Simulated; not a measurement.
The system is Ta2O5.

```xyz
7
Lattice="4.4186 -3.3268 0.0000 4.4186 3.3268 0.0000 -4.1759 0.0000 4.4597" Properties=species:S:1:pos:R:3 pbc="T T T"
Ta    3.2268   -0.0887    3.9286
Ta    1.4345   -0.0887    0.5311
O     2.1661    1.6166    0.1387
O    -0.3065   -0.0836    1.2206
O     4.9678   -0.0836    3.2392
O     2.4953    1.6166    4.3210
O     2.3307   -0.2870    2.2299
```

The cell comes from a database or a generator and needn't be the stable form of this composition.

A run of the program on this cell left the log below. Logs are shortened: lines on timing, memory, paths and dates and some standing lists are left out, and cuts for length are marked.

```text
Warning: RAYON_NUM_THREADS=4 ignored (pool sized by the plan → 4); use --threads N
Ta: projections on atomic orbitals take those of the free atom [Kr 4d10 4f14] 5s2 5p6 5d3 6s2, of charge +0.00 (hamiltonian.pseudopotentials.projection_atoms); the dataset's partial waves leave at most 6.0e-5 of an orbital's norm unspanned inside its sphere
O: projections on atomic orbitals take those of the free atom [He] 2s2 2p4, of charge +0.00 (hamiltonian.pseudopotentials.projection_atoms); the dataset's partial waves leave at most 1.9e-8 of an orbital's norm unspanned inside its sphere
scf.n_extra_bands = 17 over 28 filled bands (N_el = 56.0): the run solves 45 bands
Engine: dft, aarch64-unknown-linux-gnu
Pseudopotentials: kind: paw
Pseudopotential: Ta, paw, valence charge 13, recommended cutoff 500 eV (meta_gga), Ta.paw
Pseudopotential: O, paw, valence charge 6, recommended cutoff 500 eV (meta_gga), O.paw
Functional definition: r2SCAN
  parameter k0 = 0.174
  parameter k1 = 0.065
  parameter a1 = 4.9479
  exchange = r2scan_x(k0 = k0, k1 = k1, a1 = a1)
  correlation = r2scan_c
Crystal: 7 atoms, lattice volume = 131.114 Å³
Basis set: ecut = 500 eV, 3307 PW (Γ), exchange–correlation on 180×180×180 points (64 copies of the dense FFT grid, shifted against one another)
Bands: 45, of which v1, the nominal top of the filled ones, is band 28 counted from 1 (27 counted from 0)
Symmetry: 2 space group operations
Space group: C2 (ITA 5), of the structure as read, at distance tolerance 5.1e-5 Å
k-points: 68 of 216 (time reversal used)
Non-local potential: Ta, projectors of the file, l = 0: 3, l = 1: 2, l = 2: 2, l = 3: 1
[... 39 lines left out ...]
  E_paw        = -17646.142666  (= ΣΔE_a)
  E_vpaw       = -425.943064  (= ΣTr[D̂ρ^β])
  E_aug_tail   = 0.005344  (compensation charges beyond the density's cutoff)
  E_vtau       = 57.430435  (kinetic-family band-sum trace: ∫τ·v_τ [+ j·A + Jᵃ·Aᵃ] dr)
  E_ewald      = -2768.268272
  E_core_change = -1.672265  (= ΣΔE_core)
  E_smearing   = -0.000000  (= −TS)
  E_closure    = -0.000000  (closes the sum)
  Σ components = -22726.941361   (vs F -22726.941361, Δ=0.00e0)
--- Forces (eV/Å), atoms counted from 1 ---
  atom   1  Ta    -0.28863180    -0.03584832    -0.14015499
  atom   2  Ta     0.28863180    -0.03584832     0.14015499
  atom   3  O      0.05387096    -0.03146857    -0.11399213
  atom   4  O      0.14726436    -0.01149541    -0.51360045
  atom   5  O     -0.14726436    -0.01149541     0.51360045
  atom   6  O     -0.05387096    -0.03146857     0.11399213
  atom   7  O      0.00000000     0.15765779    -0.00000000
  max |Σ_I F_I| component: 3.32e-5 eV/Å
--- Stress (GPa, compression-positive) ---
       -1.288553       0.000000       0.179336
        0.000000      -1.847791      -0.000000
        0.179330      -0.000000      -3.270500
  P = ⅓ Tr σ = -2.1356 GPa (-21.356 kbar)
--- Band table (eV; the first three rows and the last of 68) ---
  k-point 0: bands = ["-67.1355", "-67.1208", "-33.1429", "-33.0598", "-32.9712", "-32.9707", "-32.9151", "-32.7440", "-15.3509", "-14.3033", "-14.2571", "-13.8799", "-13.6495", "-2.0343", "-1.3590", "-1.2623", "-0.4594", "-0.1332", "-0.1250", "0.1197", "0.3554", "0.9870", "1.6544", "2.0150", "2.0252", "2.2555", "2.8141", "2.9027", "7.7225", "7.8909", "8.2528", "8.7197", "9.0021", "10.1194", "10.2914", "11.5820", "11.9671", "11.9816", "14.1066", "14.1515", "14.9134", "15.7985", "16.1754", "16.3559", "16.5452"]
  k-point 1: bands = ["-67.1352", "-67.1208", "-33.1394", "-33.0604", "-32.9757", "-32.9692", "-32.9058", "-32.7537", "-15.3119", "-14.3031", "-14.2518", "-13.9050", "-13.6723", "-2.0400", "-1.4338", "-1.2637", "-0.4316", "-0.3313", "0.0647", "0.1704", "0.6139", "0.9876", "1.6770", "1.9787", "2.0384", "2.1681", "2.5889", "2.7591", "7.7866", "8.0689", "8.5341", "8.7931", "8.9613", "10.0611", "10.1810", "11.5652", "11.8468", "12.2433", "13.3537", "14.1042", "14.9069", "15.5074", "16.2266", "16.4761", "16.6950"]
  k-point 2: bands = ["-67.1343", "-67.1211", "-33.1323", "-33.0615", "-32.9825", "-32.9677", "-32.8840", "-32.7773", "-15.2291", "-14.3030", "-14.2369", "-13.9550", "-13.7286", "-2.0485", "-1.5800", "-1.2695", "-0.4696", "-0.1404", "0.0076", "0.4251", "0.9148", "1.0756", "1.5749", "1.8791", "1.9867", "2.0783", "2.3213", "2.4556", "7.8647", "8.3237", "8.8735", "9.0097", "9.2221", "9.8559", "9.9870", "11.5620", "11.8149", "12.1932", "12.7089", "14.0839", "14.8751", "15.1150", "15.8099", "16.1104", "16.8108"]
  k-point 67: bands = ["-67.1336", "-67.1199", "-33.1177", "-33.0741", "-33.0124", "-32.9499", "-32.8615", "-32.7954", "-15.0027", "-14.3321", "-14.2707", "-14.2405", "-13.6442", "-2.0671", "-1.5689", "-1.2789", "-0.5883", "-0.2757", "0.3452", "0.4501", "0.7671", "1.0256", "1.3595", "1.3851", "1.9606", "2.4578", "2.6967", "2.7678", "7.5144", "8.2891", "8.8846", "9.0301", "9.6634", "10.3338", "11.0515", "11.0930", "11.6128", "12.0260", "12.2300", "14.0556", "14.4257", "14.5887", "15.2030", "15.5433", "16.5162"]
Occupation matrices written to <dir>
```

Question: Write the input and the command behind it.

Answer: Band structure with r2SCAN+U, no spin polarisation. The files as run (others can give the same):

input.yaml
```yaml
crystal:
  lattice:
    - [4.418622, -3.326762, 0.0]
    - [4.418622, 3.326762, 0.0]
    - [-4.175894, 0.0, 4.459733]
  atoms:
    - { symbol: Ta, position: [0.794734, 0.768067, 0.880912] }
    - { symbol: Ta, position: [0.231933, 0.205266, 0.119088] }
    - { symbol: O, position: [0.016837, 0.502783, 0.031111] }
    - { symbol: O, position: [0.107214, 0.082077, 0.273689] }
    - { symbol: O, position: [0.917923, 0.892786, 0.726311] }
    - { symbol: O, position: [0.497217, 0.983163, 0.968889] }
    - { symbol: O, position: [0.54314, 0.45686, 0.5] }
hamiltonian:
  xc: r2scan
  pseudopotentials: { kind: paw }
  hubbard: { sites: [{ species: Ta, l: d, u_eff: 6.2 }] }
kpoints:
  mp_grid: { grid: [6, 6, 6] }
  band_path:
    path:
      - [[0.0, -0.5, 0.5], [0.0, 0.0, 0.0], [-0.5, 0.0, 0.0]]
      - [[-0.5, -0.5, 0.5], [0.0, 0.0, 0.0], [0.5, 0.0, -0.5]]
      - [[0.5, -0.5, 0.0], [0.0, 0.0, 0.0], [0.0, 0.0, -0.5]]
      - [[0.0, -0.5, 0.0], [0.0, 0.0, 0.0]]
    npoints: 10
scf:
  occupations: { method: fermi_dirac, width: 0.05 }
  n_extra_bands: 17
output:
  forces: true
  stress: true
  eigenvalues: true
  fatbands: false
  write_density: true
  write_potential: true
  elf: true
  volumetric_format: npy
```

Potentials or basis: built-in PAW.
The run is started by
```sh
$ dft run input.yaml --threads 4 --pin off --max-ram 11264MiB --backend cpu --events-out ev --progress --plain --runs-dir out
```

Caveat: spin-orbit coupling is left out, which moves the levels of the heavy elements; the PAW data sets come from PBE, with cores solved anew for the run's functional, which leaves a small shift of forces and pressure.

Cost: the r2SCAN+U band structure behind this (7 atoms in its input) took 41 s (wall time) on 4 threads of Arm Neoverse V1, with a peak memory of 1.3 GiB. The host was shared, and the program was a development build.
